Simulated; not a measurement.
Density of states of MnB2 (P6/mmm, a = 2.983 Å, b = 2.983 Å, c = 2.932 Å, α = 90.00°, β = 90.00°, γ = 120.00°), in states per eV and primitive cell, averaged over bins of 0.5 eV. Method: DFT PBE, scalar-relativistic, plane waves, PAW.

Plane waves to 420 eV, a k mesh through Γ of 18×18×14 on the computed 3-atom cell and Gaussian smearing (0.10 eV); collinear spin from starting moments 1.89 0 0 μB.

The cell is relaxed at this level. The states (both spins) are summed by tetrahedra on a 27×27×21 mesh at the self-consistent density. Energies are bin centres; the table starts no lower than −8 eV and ends at 6 eV, or lower where the solved bands end.

It is a metal at this level.

```
E − E_F (eV) total Mn 3d down Mn 3d up B 2p up B 2p down B 2s up B 2s down
       -7.80   0.63        0.04      0.06     0.21       0.20     0.05       0.05
       -7.30   0.75        0.05      0.08     0.26       0.24     0.04       0.04
       -6.80   0.83        0.06      0.10     0.30       0.28     0.03       0.04
       -6.30   1.03        0.09      0.15     0.36       0.34     0.03       0.03
       -5.80   1.24        0.12      0.22     0.43       0.39     0.02       0.03
       -5.30   1.38        0.15      0.28     0.43       0.46     0.01       0.02
       -4.80   1.63        0.16      0.43     0.51       0.49     0.01       0.01
       -4.30   1.78        0.23      0.67     0.40       0.45     0.00       0.01
       -3.80   1.53        0.33      0.56     0.21       0.40     0.00       0.00
       -3.30   1.25        0.38      0.45     0.12       0.29     0.00       0.00
       -2.80   0.84        0.32      0.30     0.06       0.13     0.00       0.01
       -2.30   0.92        0.37      0.39     0.04       0.09     0.00       0.01
       -1.80   1.19        0.33      0.72     0.06       0.06     0.00       0.00
       -1.30   2.09        0.21      1.68     0.15       0.03     0.01       0.00
       -0.80   1.65        0.42      0.97     0.20       0.04     0.01       0.00
       -0.30   1.10        0.56      0.33     0.15       0.05     0.01       0.00
        0.20   1.12        0.45      0.36     0.20       0.07     0.03       0.00
        0.70   2.16        1.13      0.48     0.29       0.18     0.05       0.01
        1.20   2.73        1.82      0.35     0.19       0.24     0.06       0.03
        1.70   1.59        0.69      0.34     0.18       0.25     0.06       0.05
        2.20   0.95        0.41      0.12     0.13       0.17     0.02       0.05
        2.70   0.97        0.40      0.10     0.16       0.16     0.01       0.07
        3.20   0.61        0.14      0.07     0.17       0.13     0.01       0.02
        3.70   0.68        0.15      0.06     0.18       0.19     0.01       0.02
        4.20   0.55        0.10      0.05     0.16       0.16     0.01       0.01
        4.70   0.52        0.08      0.04     0.17       0.17     0.01       0.01
        5.20   0.61        0.07      0.04     0.22       0.19     0.01       0.01
        5.70   0.77        0.07      0.03     0.23       0.25     0.05       0.03
```

The columns after the total are the main Löwdin projections on the occupied valence shells of the potentials; 2 others are left out. The rest of the total lies in those, in shells that are empty in the free atom, which aren't projected, and between the atoms.

Only parallel moments were tried here.

Only this magnetic start was tried.

Run times: 3 timed runs behind this (inputs of 3 to 29 atoms) needed 0.82 to 96 s of wall time each, on 1 to 10 threads of Intel Xeon 6975P-C (Granite Rapids) or Intel Xeon Platinum 8259CL (Skylake/Cascade Lake), where recorded. Launch command of the longest: `dft run input.yaml --threads 10 --pin off --max-ram 40960MiB --backend cpu --events-out ev --progress --plain --runs-dir out`. Some hosts were shared with other jobs. The program was a development build.
